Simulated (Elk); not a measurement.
The system is MgTe.

```
CELL_PARAMETERS angstrom
0.00000 2.97240 2.97240
2.97240 0.00000 2.97240
2.97240 2.97240 0.00000
ATOMIC_POSITIONS crystal
Te 0.50000 0.50000 0.50000
Mg 0.00000 0.00000 0.00000
```

The cell comes from a database or a generator and needn't be the stable form of this composition.

Base run:

| Item | Value |
| --- | --- |
| Program | Elk 11.2.3 (patched build) |
| Functional | LDA |
| Potentials or basis | APW+lo |
| rgkmax | 8 |
| k mesh | 8 × 8 × 8 |
| Occupations | fermi-dirac, width 0.05 eV |
| Spin | no spin polarisation |

Its results: band gap on the k mesh 0.36 eV, indirect (least direct gap 2.01 eV).

**Question.** The run is repeated on the same cell with these changes: functional from LDA to TB-mBJ. What comes out?

**Answer.** Band gap on the k mesh 1.23 eV, indirect (least direct gap 2.96 eV).

Caveats: spin-orbit coupling is left out, which moves the levels of the heavy elements; some core charge leaks from the spheres; this is a model potential without an energy functional, so only levels have meaning (some runs).

Wall time of the runs with 2 atoms in the input: LDA band structure, 25 s; TB-mBJ band structure, 3.2 min. They ran on 2 threads of Arm Neoverse N1. Launch command: `OMP_NUM_THREADS=2 elk`. Each time covers all that its run computed. The hosts were shared, so the times are rough.
